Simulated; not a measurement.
Crystal: TePt.

```
Pt Te
1.0
     1.98157    1.14406    6.66103
    -1.98157    1.14406    6.66103
     0.00000   -2.28812    6.66103
Pt Te
2 2
Direct
  0.12967 0.12967 0.12967
  0.87033 0.87033 0.87033
  0.40200 0.40200 0.40200
  0.59800 0.59800 0.59800
```

Base run:

- Program: an electronic-structure code
- Functional: PBEsol
- Potentials or basis: all-electron LAPW, non-relativistic
- Cutoff: 287 eV
- Density cutoff: 1149 eV
- Basis error allowed: 0.002 eV/atom
- k mesh: 8 × 8 × 8
- Occupations: fermi-dirac, width 0.05 eV
- Spin: no spin polarisation

Its results: pressure 11.6 GPa; largest force 1.350 eV/Å.

Q: After a change of settings the same cell gave: pressure -0.3 GPa; largest force 0.192 eV/Å. Which change was it?
A. functional from PBEsol to LDA; potentials or basis from all-electron LAPW, non-relativistic to all-electron LAPW, scalar-relativistic
B. functional from PBEsol to r2SCAN; potentials or basis from all-electron LAPW, non-relativistic to all-electron LAPW, scalar-relativistic
C. potentials or basis from all-electron LAPW, non-relativistic to all-electron LAPW, inner shells corrected to Dirac's equation

A: C.

Caveats: relativity is left out, which matters for the heavier elements (some runs); forces of over 1 eV/Å show positions far from the minimum, so gaps and moduli don't describe the material at rest (some runs).

Not every run made on this cell is shown here.

Wall times with 4 atoms in the input: PBEsol single point, 55 s; PBEsol band structure (4 runs), 25 to 69 s each; LDA band structure, 69 s; r2SCAN band structure, 76 s. They ran on 2 threads of various Arm Neoverse and Intel Xeon processors. The times give a sense of scale, and aren't a controlled comparison. The hosts were shared, and the program was a development build.
